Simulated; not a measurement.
input.yaml

```yaml
crystal:
  lattice:
    - [-1.9353420269, 1.9384567748, 1.5786310585]
    - [1.9384567748, -1.9353420269, 1.5786310585]
    - [1.9356369613, 1.9356369613, -1.5748554607]
  atoms:
    - { symbol: Pa, position: [0.0, 0.0, 0.0] }
hamiltonian:
  xc: revpbe
  pseudopotentials:
    kind: paw
    paw:
      Pa: "pseudopotentials/Pa.paw"
basis:
  ecutwfc: 420
  fft_grid_basis: typed
kpoints:
  mp_grid: { grid: [21, 21, 19], shift: [0, 0, 0] }
magnetization:
  spin_polarized: false
scf:
  occupations: { method: fermi_dirac, width: 0.1 }
```

Output

```
band count auto-derived: 16 (N_el = 13.0; filled up to band 7; 11 by the electrons, moments and atoms)
Engine: dft, x86_64-unknown-linux-gnu
Pseudopotentials: kind: paw
Pseudopotential: Pa, paw, valence charge 13, recommended cutoff 420 eV (normal) 
Functional definition: revPBE
  parameter kappa = 1.245
  parameter beta = 0.06672455060314922
  exchange = pbe_x(kappa = kappa, mu = beta*pi^2/3)
  correlation = pbe_c(beta = beta)
Crystal: 1 atoms, lattice volume = 23.693 Å³
Basis set: ecut = 420 eV, 449 PW (Γ)
Bands: 16, of which v1, the nominal top of the filled ones, is band 7 counted from 1 (6 counted from 0)
Symmetry: 4 space group operations
Space group: C2/m (ITA 12), of the structure as read, at distance tolerance 2.9e-5 Å
k-points: 2200 of 8379
Non-local potential: Pa, projectors of the file, l = 0: 3, l = 1: 2, l = 2: 2, l = 3: 3
PAW form: soft (Blöchl's): semilocal exchange-correlation on the pseudo side does not see the compensation charge
PAW frozen core: Pa, regenerated for the run's functional, and the local potential with it (the file was generated under x = pbe(κ = 0.804, μ = 0.2195149727645171), c = pbe(β = 0.06672455060314922))
PAW one-centre angular grid: Pa, 590 points (default); XC on 64 Gauss nodes
Initial density: superposition of atomic densities (neutral atoms: chi_scale 0, normalization atom), corrected by the library's trained network
Initial wavefunctions: pseudopotential atomic-orbital guess
Functional: x = revpbe(κ = 1.245, μ = 0.2195149727645171), c = pbe(β = 0.06672455060314922)
SCF iter   1: F=—  HF=-13661.026230 eV  |F-HF|=—  |Δ(HF+E_count)|=         —  Δρ=1.19e-2  dr2=1.41e-2  ethr=1.77e-3  ⟨swp⟩=5.7  Hψ=205802  notcnv=0
SCF iter   2: F=—  HF=-13661.029605 eV  |F-HF|=—  |Δ(HF+E_count)|=   3.37e-3  Δρ=7.22e-3  dr2=6.09e-3  ethr=1.08e-4  ⟨swp⟩=1.0  Hψ=52800  notcnv=0
SCF iter   3: F=—  HF=-13661.030892 eV  |F-HF|=—  |Δ(HF+E_count)|=   1.29e-3  Δρ=6.61e-4  dr2=1.16e-4  ethr=4.68e-5  ⟨swp⟩=2.3  Hψ=43355  notcnv=0
SCF iter   4: F=—  HF=-13661.030860 eV  |F-HF|=—  |Δ(HF+E_count)|=   3.18e-5  Δρ=2.14e-4  dr2=9.27e-6  ethr=8.93e-7  ⟨swp⟩=2.6  Hψ=47696  notcnv=0
SCF iter   5: F=—  HF=-13661.030857 eV  |F-HF|=—  |Δ(HF+E_count)|=   2.90e-6  Δρ=2.51e-5  dr2=1.09e-7  ethr=7.13e-8  ⟨swp⟩=2.0  Hψ=48516  notcnv=0
SCF iter   6: F=-13661.030857 eV  HF=-13661.030857 eV  |F-HF|=0.00e0  |Δ(HF+E_count)|=   1.15e-8  Δρ=2.57e-6  dr2=8.34e-10  ethr=7.69e-10  ⟨swp⟩=2.0  Hψ=58856  notcnv=0
SCF 1 converged in 6 iterations: F = -13661.030857 eV  dr2 = 8.34e-10
SCF converged after 6 iterations
Free energy (F): -13661.030857 eV
Harris-Foulkes:  -13661.030857 eV  (|F-HF|=0.00e0)
Internal energy: -13660.953636 eV  (E = F + TS)
E sigma→0 (E₀):  -13660.992247 eV
Entropy (-TS):   -0.077221 eV (-77.221 meV/atom)
Fermi energy:    21.235737 eV
--- Per-component energies (eV) ---
  E_band       = 77.689158
  E_kinetic    = 253.697871
  E_local      = -260.299958  (includes V_loc(G=0)·N_el)
  E_nonlocal   = 190.389949
  E_hartree    = 87.819760
  E_xc         = -237.267182
  E_vxc        = -181.217216  (∫ρ·V_xc dr)
  E_paw        = -12473.751120  (= ΣΔE_a)
  E_vpaw       = -100.521149  (= ΣTr[D̂ρ^β])
  E_aug_tail   = 0.000003  (compensation charges beyond the density's cutoff)
  E_ewald      = -1221.516494
  E_core_change = -0.026466  (= ΣΔE_core)
  E_smearing   = -0.077221  (= −TS)
  E_closure    = 0.000000  (closes the sum)
  Σ components = -13661.030857   (vs F -13661.030857, Δ=0.00e0)
```

The run behind this took 5.6 s (wall time) on 4 threads (processor not recorded). The program was a development build.
